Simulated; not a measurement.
EuS:

```xyz
2
Lattice="0.0000 2.9785 2.9785 2.9785 0.0000 2.9785 2.9785 2.9785 0.0000" Properties=species:S:1:pos:R:3 pbc="T T T"
Eu    0.0000    0.0000    0.0000
S     2.9785    2.9785    2.9785
```

Base run:

- Program: an electronic-structure code
- Functional: BLYP
- Potentials or basis: built-in PAW
- Cutoff: 420 eV (not typed: the program's choice for these potentials)
- k mesh: 8 × 8 × 8
- Occupations: fermi-dirac, width 0.05 eV
- Spin: collinear spin, ferromagnetic start
- Starting moments: [7.0, 0.0] μB

Its results: band gap on the k mesh none (metal or under the smearing width); pressure 0.7 GPa; net moment 6.98 μB per cell; site moments Eu +6.77; S -0.04 μB.

**Question.** After a change of settings the same cell gave: band gap on the k mesh 0.60 eV, indirect (least direct gap 0.85 eV); pressure -1.5 GPa; net moment 7.00 μB per cell; site moments Eu +6.89; S -0.06 μB. Which change was it?
A. functional from BLYP to HSEsol; k mesh from 8 × 8 × 8 to 4 × 4 × 4
B. functional from BLYP to revPBE
C. functional from BLYP to r2SCAN; cutoff from 420 eV (not typed: the program's choice for these potentials) to 500 eV (not typed: the program's choice for these potentials)
D. functional from BLYP to LDA

**Answer.** A.

Caveats: some runs use coarse meshes; spin-orbit coupling is left out, which moves the levels of the heavy elements; a cell with one magnetic atom can't hold antiferromagnetic order, which such compounds often take; the PAW data sets come from PBE, with cores solved anew for the run's functional, which leaves a small shift of forces and pressure; without U or exact exchange the f levels are misplaced, which can close gaps and shift moments and volumes (some runs); the magnetic or orbital state may not be the lowest (some runs); the thresholds are loose for stress (some runs).

Runs at the PBE level aren't shown here.

Wall times with 2 atoms in the input: revPBE band structure, 4.4 s; BLYP band structure, 4.6 s; LDA band structure, 4.8 s; r2SCAN band structure, 8.3 s; HSEsol band structure, 2.6 min. They ran on 2 threads of Arm Neoverse V2 or Intel Xeon Platinum 8488C (Sapphire Rapids). Launch command: `dft run input.yaml --threads 2 --pin off --max-ram 5632MiB --backend cpu --events-out ev --progress --plain --runs-dir out`. The times give a sense of scale, and aren't a controlled comparison. The hosts were shared, and the program was a development build.
